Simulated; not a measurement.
# SnS: one crystal by all-electron and frozen-core methods, part 2 of 2

Aim: solve SnS at one geometry with LAPW, all electrons, frozen-core PAW and datasets made for this crystal, and see where they agree.

DFT PBE; a database cell (COD). «Crystal datasets» are all-electron PAW datasets made for this crystal.

### Step 3. Frozen-core PAW

The COD cell was measured well above room temperature, so it is larger than a cold one.

Input file input.yaml:

```yaml
crystal:
  lattice:
    - [2.074, -5.74, 0.0]
    - [2.074, 5.74, 0.0]
    - [0.0, 0.0, 4.177]
  atoms:
    - { symbol: Sn, position: [0.88, 0.12, 0.25] }
    - { symbol: Sn, position: [0.12, 0.88, 0.75] }
    - { symbol: S, position: [0.651, 0.349, 0.25] }
    - { symbol: S, position: [0.349, 0.651, 0.75] }
kpoints:
  mp_grid: { grid: [7, 7, 7] }
  band_path:
    path:
      - [0.0, 0.0, 0.0]
      - [-0.5, 0.5, 0.0]
      - [-0.2826387658, 0.7173612342, 0.0]
      - [0.2826387658, 0.2826387658, 0.0]
      - [0.0, 0.0, 0.0]
      - [0.0, 0.0, 0.5]
      - [0.2826387658, 0.2826387658, 0.5]
      - [-0.2826387658, 0.7173612342, 0.5]
      - [-0.5, 0.5, 0.5]
    npoints: 8
scf:
  occupations: { method: fermi_dirac, width: 0.01 }
hamiltonian:
  xc: pbe
  pseudopotentials: { kind: paw }
output:
  forces: true
  stress: true
  eigenvalues: true
  efg: { contact_densities: true }
  populations: true
  bader: true
  dos: { projected: true, de: 0.2, e_range: [-14, 8] }
```

What it wrote:

```text
Sn: output.efg is read without spin–orbit coupling, which moves field gradients at and beside such atoms by some per cent and up to a factor of two; PAW files take it under magnetization.noncollinear and magnetization.spin_orbit
Engine: dft
Pseudopotentials: kind: paw
Pseudopotential: Sn, paw, valence charge 14, recommended cutoff 420 eV (normal)
Pseudopotential: S, paw, valence charge 6, recommended cutoff 420 eV (normal)
Functional definition: PBE
  parameter kappa = 0.804
  parameter beta = 0.06672455060314922
  exchange = pbe_x(kappa = kappa, mu = beta*pi^2/3)
  correlation = pbe_c(beta = beta)
Crystal: 4 atoms, lattice volume = 99.452 Å³
Basis set: ecut = 420 eV, 1941 PW (Γ), exchange–correlation on 90×90×60 points (8 copies of the dense FFT grid, shifted against one another)
Bands: 24, of which v1, the nominal top of the filled ones, is band 20 counted from 1 (19 counted from 0)
Symmetry: 8 space group operations
Space group: Cmcm (ITA 63), of the structure as read, at distance tolerance 4.6e-5 Å
k-points: 64 of 343
Non-local potential: Sn, projectors of the file, l = 0: 2, l = 1: 2, l = 2: 2, l = 3: 2
Non-local potential: S, projectors of the file, l = 0: 2, l = 1: 2, l = 2: 2
PAW form: soft (Blöchl's): semilocal exchange-correlation on the pseudo side does not see the compensation charge
PAW one-centre angular grid: Sn, 590 points (default); XC on 64 Gauss nodes
PAW one-centre angular grid: S, 110 points (default); XC on 64 Gauss nodes
Initial density: superposition of atomic densities (neutral atoms: chi_scale 0, normalization atom), corrected by the library's trained network
Initial wavefunctions: pseudopotential atomic-orbital guess
Functional: x = pbe(κ = 0.804, μ = 0.2195149727645171), c = pbe(β = 0.06672455060314922)
SCF iter   1: F=—  HF=-13854.258010 eV  |F-HF|=—  |Δ(HF+E_count)|=         —  Δρ=1.41e-3  dr2=1.89e-3  ethr=1.77e-3  ⟨swp⟩=7.1  Hψ=7695  notcnv=0
preconditioner: auto → Resta (q_TF=auto, 2.344 Å⁻¹)  ε∞=3.2  [insulator: Δε(μ)=0.853 eV  Ē_g=16.039 eV  σ=0.010 eV  W_gap=1.00  n_scr=26 (ndim 8)  ℏωp=23.5 eV  f_vac=0.000  D(μ)=0.00/eV (n_scr^D=0)  ε∞_Penn≈3.2]
SCF iter   2: F=—  HF=-13854.257030 eV  |F-HF|=—  |Δ(HF+E_count)|=   9.80e-4  Δρ=7.37e-4  dr2=3.87e-4  ethr=4.73e-6  ⟨swp⟩=2.7  Hψ=3666  notcnv=0
SCF iter   3: F=—  HF=-13854.257283 eV  |F-HF|=—  |Δ(HF+E_count)|=   2.54e-4  Δρ=3.13e-4  dr2=6.94e-5  ethr=9.67e-7  ⟨swp⟩=2.0  Hψ=3072  notcnv=0
SCF iter   4: F=—  HF=-13854.257254 eV  |F-HF|=—  |Δ(HF+E_count)|=   2.90e-5  Δρ=8.20e-5  dr2=5.61e-6  ethr=1.73e-7  ⟨swp⟩=2.0  Hψ=2047  notcnv=0
SCF iter   5: F=—  HF=-13854.257257 eV  |F-HF|=—  |Δ(HF+E_count)|=   2.03e-6  Δρ=1.36e-5  dr2=2.62e-7  ethr=1.40e-8  ⟨swp⟩=2.0  Hψ=2816  notcnv=0
SCF iter   6: F=-13854.257257 eV  HF=-13854.257257 eV  |F-HF|=1.83e-8  |Δ(HF+E_count)|=   9.41e-8  Δρ=4.76e-6  dr2=1.96e-8  ethr=2.50e-10  ⟨swp⟩=5.7  Hψ=6063  notcnv=0
SCF 1 converged in 6 iterations: F = -13854.257257 eV  dr2 = 1.96e-8
NSCF: frozen V_eff on 65 k-points
SCF converged after 6 iterations
Free energy (F): -13854.257257 eV
Harris-Foulkes:  -13854.257257 eV  (|F-HF|=1.83e-8)
Internal energy: -13854.257257 eV  (E = F + TS)
E sigma→0 (E₀):  -13854.257257 eV
Fermi energy:    8.256842 eV
--- Per-component energies (eV) ---
  E_band       = -215.696256
  E_kinetic    = 580.935556
  E_local      = -2169.598286  (includes V_loc(G=0)·N_el)
  E_nonlocal   = -8.594784
  E_hartree    = 1229.206717
  E_xc         = -959.562862
  E_vxc        = -366.434949  (∫ρ·V_xc dr)
  E_paw        = -9467.082017  (= ΣΔE_a)
  E_vpaw       = -710.417058  (= ΣTr[D̂ρ^β])
  E_aug_tail   = 0.000002  (compensation charges beyond the density's cutoff)
  E_ewald      = -3059.561584
  E_smearing   = -0.000000  (= −TS)
  E_closure    = 0.000000  (closes the sum)
  Σ components = -13854.257257   (vs F -13854.257257, Δ=0.00e0)
--- Forces (eV/Å), atoms counted from 1 ---
  atom   1  Sn     0.00000000     0.42697060     0.00000000
  atom   2  Sn     0.00000000    -0.42697060     0.00000000
  atom   3  S      0.00000000    -0.03554619     0.00000000
  atom   4  S      0.00000000     0.03554619     0.00000000
  max |Σ_I F_I| component: 5.55e-17 eV/Å
--- Stress (GPa, compression-positive) ---
       -1.879531       0.000000       0.000000
        0.000000      -0.332066       0.000000
        0.000000       0.000000      -1.875739
  P = ⅓ Tr σ = -1.3624 GPa (-13.624 kbar)
--- PAW observables at the nuclei: V_zz in 10²¹ V/m², potentials from the cell's mean, atoms counted from 1 ---
  atom   1  Sn V_zz =   -15.850090   η = 0.1208   by run symmetry: allowed
            electrostatic potential = -8170.748718 V   contact ρ = 1236472.220610 e/Å³
  atom   2  Sn V_zz =   -15.850090   η = 0.1208   by run symmetry: allowed
            electrostatic potential = -8170.748718 V   contact ρ = 1236472.220610 e/Å³
  atom   3  S  V_zz =    +0.426017   η = 0.2803   by run symmetry: allowed
            electrostatic potential = -1634.961585 V   contact ρ = 19770.710111 e/Å³
  atom   4  S  V_zz =    +0.426017   η = 0.2803   by run symmetry: allowed
            electrostatic potential = -1634.961585 V   contact ρ = 19770.710111 e/Å³
--- Band table (eV; the first three rows and the last of 64) ---
  k-point 0: bands = ["-13.4861", "-13.4840", "-13.4629", "-13.4577", "-13.4574", "-13.4377", "-13.4170", "-13.4118", "-13.4094", "-13.3719", "-5.5648", "-3.8867", "2.0055", "2.2532", "3.4065", "4.3910", "4.8214", "5.6609", "6.1335", "7.2955", "11.6947", "11.7434", "11.9152", "12.2265"]
  k-point 1: bands = ["-13.4843", "-13.4809", "-13.4648", "-13.4600", "-13.4576", "-13.4328", "-13.4157", "-13.4128", "-13.4089", "-13.3754", "-5.4564", "-3.9029", "1.6139", "2.1880", "3.2612", "4.7191", "4.9593", "5.7729", "6.3719", "7.1579", "11.1424", "11.2091", "11.8988", "12.2163"]
  k-point 2: bands = ["-13.4804", "-13.4764", "-13.4688", "-13.4655", "-13.4518", "-13.4217", "-13.4169", "-13.4128", "-13.4082", "-13.3843", "-5.1509", "-4.0044", "1.0331", "1.7367", "3.3971", "5.0520", "5.3420", "6.0323", "6.8919", "6.9666", "10.1183", "10.2608", "10.4170", "11.3246"]
  k-point 63: bands = ["-13.4781", "-13.4736", "-13.4694", "-13.4662", "-13.4453", "-13.4381", "-13.4156", "-13.4088", "-13.3951", "-13.3896", "-4.5972", "-4.3010", "0.1638", "0.6348", "5.6337", "5.6985", "6.0736", "6.1611", "6.7167", "7.2358", "9.1638", "10.0782", "10.2418", "10.6944"]
--- Löwdin populations: 4 sites ---
  site symbol       q [e]
     0     Sn     13.5231
     1     Sn     13.5231
     2      S      6.4078
     3      S      6.4078
  spilling = 0.003455 (of n_electrons = 40.000000)
--- Bader charges: 4 sites ---
  site symbol  charge [e]  shift [e]
     0     Sn      0.9789     0.0004
     1     Sn      0.9789     0.0004
     2      S     -0.9788     0.0004
     3      S     -0.9789     0.0004
  estimated error of the sums over rays = 3.0e-4 e
```

It took 43 s on 1 thread, shared host.

In short: pressure -1.36 GPa; gap 0.65 eV, indirect from C0 to Y; largest force 0.427 eV/Å; Vzz Sn1 -15.85 (η = 0.12), S3 0.43 (η = 0.28) (10²¹ V/m²).

```
atom  Bader charge (e)  basin volume (Å³)
 Sn1             +0.98              22.95
  S3             -0.98              26.78
```

### Step 4. Datasets made for this crystal

input.yaml, as its differences from that of step 3:

```diff
@@ -28,3 +28,3 @@
   xc: pbe
-  pseudopotentials: { kind: paw }
+  pseudopotentials: { kind: all_electron, datasets: crystal }
 output:
@@ -34,4 +34 @@
   efg: { contact_densities: true }
-  populations: true
-  bader: true
-  dos: { projected: true, de: 0.2, e_range: [-14, 8] }
```

What it wrote (excerpt; [...] marks lines left out):

```text
[...]
Sn: output.efg is read without spin–orbit coupling, which moves field gradients at and beside such atoms by some per cent and up to a factor of two; PAW files take it under magnetization.noncollinear and magnetization.spin_orbit
[...]
[... 1 set-up line as earlier in the session ...]
Pseudopotential: Sn, paw, valence charge 14, recommended cutoff 260 eV (normal), Koelling and Harmon's equation, gaussian nucleus
Pseudopotential: S, paw, valence charge 6, recommended cutoff 260 eV (normal), Koelling and Harmon's equation, gaussian nucleus
[... 1 set-up line as earlier in the session ...]
[...]
Crystal: 4 atoms, lattice volume = 99.452 Å³
Basis set: ecut = 260 eV, 965 PW (Γ), exchange–correlation on 72×72×48 points (8 copies of the dense FFT grid, shifted against one another)
Bands: 24, of which v1, the nominal top of the filled ones, is band 20 counted from 1 (19 counted from 0)
[... 1 set-up line as earlier in the session ...]
[...]
--- Stress (GPa, compression-positive) ---
       -1.876502       0.000000       0.000000
        0.000000      -0.342913       0.000000
        0.000000       0.000000      -1.873121
  P = ⅓ Tr σ = -1.3642 GPa (-13.642 kbar)
--- PAW observables at the nuclei: V_zz in 10²¹ V/m², potentials from the cell's mean, atoms counted from 1 ---
  atom   1  Sn V_zz =   -16.012419   η = 0.1232   by run symmetry: allowed
            electrostatic potential = -8170.700569 V   contact ρ = 1236384.336948 e/Å³
  atom   2  Sn V_zz =   -16.012419   η = 0.1232   by run symmetry: allowed
            electrostatic potential = -8170.700569 V   contact ρ = 1236384.336948 e/Å³
  atom   3  S  V_zz =    +0.440403   η = 0.2674   by run symmetry: allowed
            electrostatic potential = -1634.873571 V   contact ρ = 19788.806963 e/Å³
  atom   4  S  V_zz =    +0.440403   η = 0.2674   by run symmetry: allowed
            electrostatic potential = -1634.873571 V   contact ρ = 19788.806963 e/Å³
--- Band table (eV; the first three rows and the last of 64) ---
[... band rows left out ...]
[...]
```

It took 30 s on 1 thread, shared host.

Result: pressure -1.36 GPa; gap 0.65 eV, indirect from C0 to Y; largest force 0.429 eV/Å; Vzz Sn1 -16.01 (η = 0.12), S3 0.44 (η = 0.27) (10²¹ V/m²).

```
atom  contact density (e/Å³)
 Sn1                 1236384
  S3                19788.81
```

### Step 5. The methods compared

Highest filled and lowest empty level at the labelled points (eV from each run's valence-band top):

```
point  LAPW top  LAPW bottom  PAW top  PAW bottom  crystal datasets top  crystal datasets bottom
    Γ     -0.54         3.86    -0.54        3.86                 -0.54                     3.86
    Y     -0.61         0.65    -0.61        0.65                 -0.61                     0.65
   C0     -0.01         1.29    -0.01        1.29                 -0.01                     1.29
   Σ0     -0.01         1.29    -0.01        1.29                 -0.01                     1.29
    Γ     -0.54         3.86    -0.54        3.86                 -0.54                     3.86
    Z     -0.38         1.26    -0.38        1.26                 -0.38                     1.26
   A0     -1.79         2.49    -1.79        2.49                 -1.79                     2.49
   E0     -1.79         2.49    -1.79        2.49                 -1.79                     2.49
    T     -1.04         1.89    -1.04        1.89                 -1.04                     1.89
```

| method | pressure (GPa) | gap (eV) | largest force (eV/Å) | Vzz Sn1 (10²¹ V/m²) | Vzz S3 (10²¹ V/m²) | SCF cycles, all passes |
| --- | --- | --- | --- | --- | --- | --- |
| LAPW | -1.36 | 0.65 | 0.429 | – | – | 9 |
| PAW | -1.36 | 0.65 | 0.427 | -15.85 | 0.43 | 6 |
| crystal datasets | -1.36 | 0.65 | 0.429 | -16.01 | 0.44 | 8 |

### Step 6. Summary of results

The summary covers parts 1 to 2.

| quantity | value |
| --- | --- |
| pressure | LAPW -1.36, PAW -1.36, crystal datasets -1.36 GPa |
| gap (LAPW) | 0.65 eV, indirect from C0 to Y |
| largest force | LAPW 0.429, PAW 0.427, crystal datasets 0.429 eV/Å |
| Bader charges (PAW) | Sn1 +0.98, S3 -0.98 e |

**Reading.** At this geometry the cell is under tension of 1.4 GPa, so it would shrink if let go. A gap opens: 0.65 eV, indirect from C0 to Y. It is the Kohn-Sham gap of a semilocal functional, which mostly lies below the gap found in experiment. S 3p states make 63 % of the projected weight in the top eV of the valence band. The projection holds only the free atom's occupied shells (Sn 5s, Sn 5p, S 3s, S 3p in this range). The field gradient at Sn1, the largest by crystal datasets, is -15.85 by PAW and -16.01 by crystal datasets (10²¹ V/m²), within 5 %. No spin–orbit coupling: at heavy atoms the gradients can be off by tens of per cent for that reason. PAW lies less than 0.01 GPa from LAPW in pressure and less than 0.01 eV in the gap. The forces differ by at most 2 meV/Å in a component, on a largest force of 0.429 eV/Å. LAPW took about 1.9 times as long as PAW (80 s against 43 s, on a shared host and with the outputs that each input asks for).
